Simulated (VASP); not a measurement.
CdBr2, 3 atoms in the cell. Symmetry: R-3m, No. 166, trigonal system. The conventional cell has a = 3.950 Å, b = 3.950 Å, c = 18.670 Å, α = 90.00°, β = 90.00°, γ = 120.00°. Around Cd (site symmetry -3m) lie 6 Br at 2.76 Å. Br (site symmetry 3m) has 3 Cd at 2.76 Å as nearest neighbours. 

| Property | Result |
| --- | --- |
| Program | VASP 6.6.1 |
| Task | electric field gradients |
| Functional | PBE |
| Potentials or basis | VASP PAW PBE potentials, release 64 (Cd, Br) |
| Cutoff | 520 eV |
| k mesh | 8 × 8 × 8 |
| Occupations | fermi-dirac, width 0.03 eV |
| Spin | no spin polarisation |
| Dipole correction | no |
| Further INCAR settings | ALGO = Normal; EDIFF = 1e-08; NBANDS = 20 |

Potentials or basis: VASP PAW PBE potentials, release 64 (Cd, Br).

Run with:

```console
$ cat potpaw_PBE.64/Cd/POTCAR potpaw_PBE.64/Br/POTCAR > POTCAR
$ mpirun -np 1 vasp_std > vasp.out
```

Hardware: 1 thread of AMD EPYC 9R45 (Zen 5) (shared host).

**Question.** How long does it take, and how much memory?

**Answer.** It took 2.7 min on 1 thread of AMD EPYC 9R45 (Zen 5), with other jobs on the host, peak memory 0.36 GiB. Counts: scf iterations 15, k points 65.
